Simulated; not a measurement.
Ti$_{2}$Pd, DFT, PBEsol, all-electron PAW with datasets made for the crystal, scalar-relativistic, run on 1 thread of Arm Neoverse V2 on a shared host.

The geometry is COD entry 1522585, unchecked; take it as a test cell.

Command: `dft run input.yaml --threads 1 --pin off --max-ram 4096MiB --backend cpu --events-out ev --progress --plain --runs-dir out`

```yaml
crystal:
  lattice:
    - [-1.545, 1.545, 5.027]
    - [1.545, -1.545, 5.027]
    - [1.545, 1.545, -5.027]
  atoms:
    - { symbol: Ti, position: [0.34, 0.34, 0.0] }
    - { symbol: Ti, position: [0.66, 0.66, 0.0] }
    - { symbol: Pd, position: [0.0, 0.0, 0.0] }
kpoints:
  mp_grid: { grid: [16, 16, 16] }
  band_path:
    path:
      - [0.0, 0.0, 0.0]
      - [0.0, 0.0, 0.5]
      - [0.25, 0.25, 0.25]
      - [0.0, 0.5, 0.0]
      - [0.0, 0.0, 0.0]
      - [0.5, 0.5, -0.5]
      - [0.2736145245, 0.7263854755, -0.2736145245]
      - [-0.2736145245, 0.2736145245, 0.2736145245]
      - [0.0, 0.0, 0.0]
    npoints: 8
scf:
  occupations: { method: fermi_dirac, width: 0.05 }
hamiltonian:
  xc: pbesol
  pseudopotentials: { kind: all_electron, datasets: crystal }
output:
  forces: true
  stress: true
  eigenvalues: true
  efg: { contact_densities: true }
```

Problem. How large is the problem that the program sets up?

Solution. 349 irreducible k-points, 525 plane waves at Γ, 19 bands.

Problem. Estimate the wall time and the peak memory.

Solution. 70 s of wall time for 10 SCF iterations, with a peak of 1.2 GiB. Times on shared machines scatter by tens of per cent.

Problem. And the same cell and mesh by full-potential LAPW, asked for forces, stress, eigenvalues, fatbands, populations, dos and the same band path, on the same hardware?

Solution. 4.1 min, peak memory 1.6 GiB.

Problem. And the same cell and mesh by PAW (frozen-core files), asked for forces, stress, eigenvalues, efg, populations, bader, dos, write_density, write_potential, elf and the same band path, on the same hardware?

Solution. 51 s, peak memory 0.61 GiB.
